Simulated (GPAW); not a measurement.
# HfBe2 in GPAW: convergence with smearing width (eV)

The system is HfBe2.

```
Hf Be
1.0
     3.77950    0.00000    0.00000
    -1.88975    3.27314    0.00000
     0.00000    0.00000    3.16996
Hf Be
1 2
Direct
  0.00000 0.00000 0.00000
  0.66667 0.33333 0.50000
  0.33333 0.66667 0.50000
```

The cell comes from a database or a generator and needn't be the stable form of this composition.

| Quantity | Value |
| --- | --- |
| Program | GPAW 26.7.0 |
| Task | convergence study |
| Functional | PBE |
| Potentials or basis | GPAW PAW data sets (gpaw-data 1.2.1) |
| Cutoff | 800 eV |
| Basis | pw |
| k mesh | 6 × 6 × 6 |
| Occupations | marzari-vanderbilt, width 0.5 eV |
| Spin | no spin polarisation |

These are the settings of the first run; the series varies smearing width (eV), with any setting tied to it.

Hardware: 1 thread of Intel(R) Xeon(R) Platinum 8488C (Sapphire Rapids), on a shared host.

Task: The values tried are 0.5, 0.3, 0.2, 0.15, 0.1, 0.05, 0.025, 0.01, loosest first. From which on does the energy stay within 1 meV/atom of the tightest run that finished?

Result: From 0.1 on.

| smearing width (eV) | energy less the tightest run, at zero smearing (meV/atom) | pressure (GPa) | SCF cycles | CPU time (s) | peak memory (GiB) |
| --- | --- | --- | --- | --- | --- |
| 0.5 | 18.21 | 1.38 | 9 | 12 | 0.17 |
| 0.3 | 8.54 | 1.28 | 9 | 12 | 0.17 |
| 0.2 | 3.76 | 1.22 | 9 | 12 | 0.17 |
| 0.15 | 2.00 | 1.21 | 9 | 12 | 0.17 |
| 0.1 | 0.70 | 1.21 | 9 | 12 | 0.17 |
| 0.05 | 0.13 | 1.26 | 10 | 12 | 0.17 |
| 0.025 | 0.07 | 1.28 | 10 | 12 | 0.17 |
| 0.01 | 0.00 | 1.28 | 9 | 12 | 0.17 |

Against the tightest run, the pressure stays within 0.1 GPa from 0.5 on. Narrower smearing needs a denser k mesh, so at a fixed mesh the narrowest width isn't the most accurate. The tightest run that finished is the yardstick and may itself not be fully converged.

Caveat, for the tightest run too: this smearing can pin the Fermi level at a band edge. Spin-orbit coupling is left out, which matters for the levels of Hf.
